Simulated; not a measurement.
Does this entry for NaMgSO₄F lie near equilibrium?

The cell is a computed structure from the Materials Project (it need not be an observed phase).

```cif
data_NaMgSO4F
_symmetry_space_group_name_H-M 'C2/c'
_symmetry_Int_Tables_number 15
_cell_length_a 6.7726
_cell_length_b 8.6429
_cell_length_c 7.1866
_cell_angle_alpha 90.000
_cell_angle_beta 113.937
_cell_angle_gamma 90.000
loop_
_atom_site_label
_atom_site_type_symbol
_atom_site_symmetry_multiplicity
_atom_site_Wyckoff_symbol
_atom_site_fract_x
_atom_site_fract_y
_atom_site_fract_z
Na Na 4 e 0.5000 0.8308 0.2500
Mg Mg 4 a 0.0000 0.0000 0.0000
S S 4 e 0.5000 0.1784 0.2500
O7 O 8 f 0.5943 0.2774 0.1359
O11 O 8 f 0.3307 0.0761 0.1044
F F 4 e 0.5000 0.5778 0.2500
```

One atom of each set is listed; the run and its k-mesh use a cell of 16 atoms with edges of 5.49, 5.49, 7.19 Å.

Computed with an electronic-structure code: DFT, PBE, plane waves and PAW (field gradients read without the response of the frozen cores, which leaves them typically 4 to 6 % off), scalar-relativistic, 420 eV cutoff, Γ-centred 4×4×3 k-points, Fermi–Dirac smearing 0.02 eV.

**Question.** Do the atoms and the cell lie near the calculated equilibrium?

**Answer.** Nearly. The largest force is 0.25 eV/Å, on atom 12 (O: 1 S at 1.49 Å, 1 Mg at 2.16 Å; also 2 Na at 2.44–3.29 Å), and the pressure is 1.1 GPa. Relaxing the atoms is still advisable, since electric field gradients respond to shifts of a few hundredths of an ångström.

Run time: the run behind this (16 atoms in its input) took 10 s of wall time on one thread of Intel Xeon 6975P-C (Granite Rapids), with a peak memory of 0.55 GiB. The command was `dft run input.yaml --threads 1 --pin off --max-ram 3072MiB --backend cpu --events-out ev --progress --plain --runs-dir out`. The host was shared, and the program was a development build.
